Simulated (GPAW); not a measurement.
## SnSe: relaxation of cell and atoms with revPBE

SnSe:

```
CELL_PARAMETERS angstrom
0.00000 3.01000 3.01000
3.01000 0.00000 3.01000
3.01000 3.01000 0.00000
ATOMIC_POSITIONS crystal
Sn 0.00000 0.00000 0.00000
Se 0.50000 0.50000 0.50000
```

Measurements of this composition are mostly on another form, of space group No. 62.

```yaml
Program: GPAW 26.7.0
Task: relaxation of cell and atoms
Functional: revPBE
Potentials_or_basis: the program's PAW data sets (release 1.2.1) made for this functional
Cutoff: 600 eV
Basis: pw
k_mesh: 8 × 8 × 8
Occupations: fermi-dirac, width 0.05 eV
Spin: no spin polarisation
Target_pressure: 10 GPa
Maxiter: 150
Optimizer: BFGS
Fmax: 0.02 eV/Å
Max_steps: 100
Target_pressure: 10 GPa
Convergence: density=1e-05 forces=0.0001
```

```
Relaxed volume                                         : 24.26 Å³/atom
Relaxed cell                                           : a = 4.094 Å, b = 4.094 Å, c = 4.094 Å, α = 60.00°, β = 60.00°, γ = 60.00°
Space group after relaxing (to 0.05 Å)                 : Fm-3m (No. 225)
Energy change on relaxing (the enthalpy is what falls) : +104.4 meV/atom
Ionic steps                                            : 4
Pressure after relaxing                                : 9.9 GPa
Band gap on the k mesh                                 : 0.72 eV, indirect (least direct gap 0.91 eV)
```

Step by step:
| step | energy change (eV) | largest force (eV/Å) | pressure (GPa) | volume (Å³) |
| --- | --- | --- | --- | --- |
| 1 | 0.0000 | 0.0000 | 1.94 | 54.54 |
| 2 | 0.0273 | 0.0000 | 3.61 | 52.96 |
| 3 | 0.2423 | 0.0000 | 10.86 | 48.01 |
| 4 | 0.2088 | 0.0000 | 9.93 | 48.53 |

Final structure:
```yaml
crystal:
  lattice:
    - [0.00000, 2.89504, 2.89504]
    - [2.89504, 0.00000, 2.89504]
    - [2.89504, 2.89504, 0.00000]
  atoms:
    - { symbol: Sn, position: [0.00000, 0.00000, 0.00000] }
    - { symbol: Se, position: [0.50000, 0.50000, 0.50000] }
```

Levels at points of the mesh, in eV from the valence-band top:
```
           k point  band 7  band 8  band 9  band 10  band 11  band 12  band 13  band 14
(0.00, 0.00, 0.00)   -4.64   -2.62   -2.62    -2.62     4.73     4.73     4.73     5.66
(0.50, 0.50, 0.00)   -6.38   -6.05   -4.29    -4.29     2.57     6.00     6.00     6.72
(0.50, 0.50, 0.50)   -8.74   -2.34   -2.34    -0.12     1.03     1.11     1.11     8.56
```

Wall time 71 s on 1 thread of Arm Neoverse V1 (shared host), peak memory 0.22 GiB.

Caveat: the real-space grid changes only in steps as the cell moves; spin-orbit coupling is left out, which moves the levels of the heavy elements. A k mesh can miss the band edges.
